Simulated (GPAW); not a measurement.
Runs of GPAW 26.7.0 on WC. The structure is cubic, space group Fm-3m (No. 225). Conventional cell: a = 4.385 Å, b = 4.385 Å, c = 4.385 Å, α = 90.00°, β = 90.00°, γ = 90.00°. W (site symmetry m-3m) is surrounded by 6 C at 2.19 Å. C (site symmetry m-3m) is surrounded by 6 W at 2.19 Å. Measurements of this composition are mostly on another form, of space group No. 187.

```tsv
task	level	potentials or basis	spin	cell	k mesh	band path	band points	spin axis theta (degrees)	spin axis phi (degrees)	soc after scf	pressure (GPa)
band structure	LDA	the program's PAW data sets (release 1.2.1) made for this functional, pw	off	as given	10 × 10 × 10	GXWKGLUWLK,UX	100	-	-	-	-17.9
band structure	PBEsol	PAW data sets generated in the run's folder for this functional, pw	SOC, no magnetisation	as given	7 × 7 × 7	GXWKGLUWLK,UX	100	0	0	second variation	(a)
relaxation of cell and atoms	PBEsol	PAW data sets generated in the run's folder for this functional, pw	off	relaxed	7 × 7 × 7	-	-	-	-	-	0.2
band structure	PBEsol	PAW data sets generated in the run's folder for this functional, pw	off	as given	10 × 10 × 10	GXWKGLUWLK,UX	100	-	-	-	-10.8
```

Alike in all rows: cutoff (eV) 800; smearing fermi-dirac 0.05 eV.

Task: Estimate the missing entries.

Result: (a) -10.9.

Caveats: spin-orbit coupling was added after a scalar SCF, so levels and gaps hold it while energy, forces, pressure and moments don't (some runs); the real-space grid changes only in steps as the cell moves (some runs).

Not every run made on this cell is shown here.

Wall-clock times with 2 atoms in the input: LDA band structure, 26 s; PBEsol cell relaxation, 34 s; PBEsol band structure (2 runs), 29 to 44 s each. They ran on one thread of Arm Neoverse V1 or Intel Xeon 6975P-C (Granite Rapids). Each time covers all that its run computed. The hosts were shared, so the times are rough.
